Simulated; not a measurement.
Calculated 17O NMR of the central transition for ThTi₂O₆

Cell: an entry of the Crystallography Open Database (COD) whose atoms were relaxed with PBE, the cell held.

Space group C2/c (No. 15); a = 10.7990, b = 8.5700, c = 5.1920 Å, β = 115.29°.

```csv
site,Wyckoff,site symmetry,x,y,z
Th,4e,2,0.5000,0.6884,0.7500
Ti,8f,1,0.2705,0.0819,0.5623
O7,8f,1,0.3622,0.0903,0.9718
O11,8f,1,0.8636,0.9591,0.8455
O15,8f,1,0.6395,0.7581,0.5308
```

One atom of each set is listed; the run and its k-mesh use a cell of 18 atoms with edges of 6.89, 6.89, 5.19 Å.

All values are calculated (DFT, PBE, plane waves and PAW, scalar-relativistic, 420 eV cutoff, Γ-centred 4×4×5 k-points, Fermi–Dirac smearing 0.02 eV), not measured.

17O has I = 5/2 and Q = -25.58 mb (Pyykkö 2018); at 14.1 T its Larmor frequency is ν₀ = 81.4 MHz. Only the quadrupole interaction is simulated: positions count from each site's isotropic chemical shift, and J coupling is left out, as are shift anisotropy and dipolar coupling, which fast spinning averages.

Q: What does the 17O spectrum (fast magic-angle spinning) show for each site?

A: 

```tsv
site	first shell	C_Q (MHz)	η	P_Q (MHz)	δ_QIS (ppm)	breadth (kHz)
O7	2 Ti at 1.93–1.94 Å, angle 99°; also 1 Th at 2.46 Å	-1.03	0.29	1.05	-0.992	0.185
O11	2 Ti at 2.01–2.02 Å, 1 Th at 2.35 Å; also 1 Th at 2.63 Å	-0.574	0.61	0.608	-0.335	0.0631
O15	2 Ti at 1.86–2.03 Å, 1 Th at 2.32 Å	-0.971	0.43	1.00	-0.906	0.171
```

δ_QIS = −(ν_Q²/30ν₀²)[I(I+1) − 3/4](1 + η²/3) × 10⁶ ppm with ν_Q = 3|C_Q|/[2I(2I−1)]; it falls as 1/B₀² in ppm, and the breadth as 1/B₀ in kHz.

At this cell the principal stresses reach 5 GPa in size with PBE, which can matter for small gradients. Without spin–orbit coupling the gradients at and beside Th can be off by some per cent, at some sites by more.

The run behind this (18 atoms in its input) took 2.9 min on one thread of Intel Xeon Platinum 8559C (Emerald Rapids). Command: `dft run input.yaml --threads 1 --pin off --max-ram 3072MiB --backend cpu --events-out ev --progress --plain --runs-dir out`. The host was shared, so the time is rough. The program was a development build.
